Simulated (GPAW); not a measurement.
HfS2, 3 atoms in the cell. Symmetry: P-3m1, No. 164, trigonal system. Conventional cell: a = 3.640 Å, b = 3.640 Å, c = 6.056 Å, α = 90.00°, β = 90.00°, γ = 120.00°. Hf (site symmetry -3m) has 6 S at 2.54 Å as nearest neighbours. Around S (site symmetry 3m) lie 3 Hf at 2.54 Å. The cell is a database's computed one.

```yaml
Program: GPAW 26.7.0
Task: equation of state
Functional: LDA
Potentials_or_basis: PAW data sets generated in the run's folder for this functional
Cutoff: 600 eV
Basis: pw
k_mesh: 6 × 6 × 3
Occupations: fermi-dirac, width 0.05 eV
Spin: no spin polarisation
Maxiter: 150
Eos_scales: "[0.94, 0.96, 0.98, 1.0, 1.02, 1.04, 1.06]"
```

Potentials or basis: PAW data sets generated in the run's folder for this functional, pw.

The run is started by

```sh
$ gpaw-setup -f LDA Hf S
$ OMP_NUM_THREADS=1 python run.py
```

Hardware: 1 thread of AMD EPYC 9R14 (Zen 4), on a shared host.

Q: Estimate the wall time of this run.

A: Wall time 68 s on 1 thread of AMD EPYC 9R14 (Zen 4), with other jobs on the host, peak memory 0.23 GiB. Counts: scf iterations 70, plane waves 2208, bands 24, k points 17.
